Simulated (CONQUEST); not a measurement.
Crystal: LaIn3.

```
La In
1.0
     4.77405    0.00000    0.00000
     0.00000    4.77405    0.00000
     0.00000    0.00000    4.77405
La In
1 3
Direct
  0.00000 0.00000 0.00000
  0.00000 0.50000 0.50000
  0.50000 0.50000 0.00000
  0.50000 0.00000 0.50000
```

The cell comes from a database or a generator and needn't be the stable form of this composition.

* Program: CONQUEST 1.3
* Task: single point
* Functional: PBEsol
* Potentials or basis: PseudoDojo NC PBEsol, DZP, grid cutoff 120 Ha
* k mesh: 6 × 6 × 6
* Occupations: fermi-dirac, width 0.05 eV
* Spin: no spin polarisation

On this cell: pressure -1.0 GPa; largest force zero by symmetry; band gap on the k mesh none (metal or under the smearing width).

The same run follows on a disturbed copy (atoms moved at random, drawn with an rms of 0.05 Å):

```xyz
4
Lattice="4.7741 0.0000 0.0000 0.0000 4.7741 0.0000 0.0000 0.0000 4.7741" Properties=species:S:1:pos:R:3 pbc="T T T"
La    0.0452    0.1111    0.0255
In    4.7689    2.3811    2.3810
In    2.3868    2.3874    4.7475
In    2.3857    0.0145    2.3931
```

Task: What changes?

Result: The energy (extrapolated to zero smearing) moves by +11.2 meV/atom; pressure -0.9 GPa; largest force 0.706 eV/Å; band gap on the k mesh none (metal or under the smearing width).

Forces on the atoms (eV/Å):
```
La  -0.259 -0.645 -0.127
In   0.004  0.354  0.070
In   0.131  0.336  0.070
In   0.129 -0.050  0.030
```

Stress tensor (GPa, compression positive):
```
-0.75  0.07 -0.01
 0.07 -0.89  0.06
-0.01  0.06 -1.02
```

The forces don't sum to zero, so they hold noise of the program's grid.

Caveats: the basis of atomic orbitals isn't converged, which shifts pressures, moduli and gaps.

Cost: of two timed runs behind this (PBEsol single point), the shorter took 1.9 min of wall time and the longer 2 min, on one thread of Intel Xeon Platinum 8488C (Sapphire Rapids). Launch command: `OMP_NUM_THREADS=1 Conquest`. The hosts were shared, so the times are rough.
